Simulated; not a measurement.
Stress against strain in PbS

```yaml
crystal:
  lattice:
    - [2.94050, -2.90000, 0.00000]
    - [2.94050, 2.90000, 0.00000]
    - [-1.08005, 0.00000, 11.70929]
  atoms:
    - { symbol: Pb, position: [0.77560, 0.77560, 0.63638] }
    - { symbol: Pb, position: [0.22440, 0.22440, 0.36362] }
    - { symbol: S, position: [0.26840, 0.26840, 0.59860] }
    - { symbol: S, position: [0.73160, 0.73160, 0.40140] }
```

Atom numbers follow the list: Pb1, Pb2, S3, S4.

The cell is COD entry 2106944, as deposited and not checked against the literature; nothing was relaxed.

Spin–orbit coupling is left out, though it moves levels of the heavy atoms by tenths of an eV or more.

All numbers below come from DFT, PBEsol, all-electron LAPW, scalar-relativistic.

The runs use a Γ-centred 7×7×3 k mesh, Fermi–Dirac smearing of 0.01 eV, basis error target 0.5 meV/atom, no spin polarisation.

The strain is applied along the Cartesian axes of the cell as listed (the other components stay zero). Fractional coordinates are held (clamped ions).

σ is the change of stress from the unstrained cell, whose pressure is -1.07 GPa (positive in compression); in σ tension is positive, so slopes are stress–strain coefficients at that pressure.

Only quantities that a quadratic follows smoothly over the whole series are listed; rougher ones are left out.

```csv
εzz,σzz (GPa),σxx (GPa)
-0.0300,-1.43,-0.31
-0.0200,-0.88,-0.21
-0.0100,-0.41,-0.10
0.0000,0.00,0.00
0.0200,0.65,0.21
0.0300,0.90,0.31
```

Problem. Fit the series and read off the stiffness at zero strain.

Solution. Least-squares fits y = p0 + p1 x + p2 x² to the rows give σzz (GPa): p1 = 38.6, p2 = -300; σxx (GPa): p1 = 10.4, p2 = -1.8. So C33 = 39 GPa and C13 = 10 GPa, for these axes.

Problem. One run, at εzz = 0.0100, is withheld. Predict its row.

Solution. The fits give 0.36, 0.11; the run gave 0.35, 0.10.

Cost: 7 timed runs behind this (inputs of 4 atoms) took 1.9 to 6.1 min of wall time each (median 2.1 min), on one thread of Arm Neoverse V1. Launch command: `dft run input.yaml --threads 1 --pin off --max-ram 6144MiB --backend cpu --events-out ev --progress --plain --runs-dir out`. The hosts were shared with other jobs. The program was a development build.
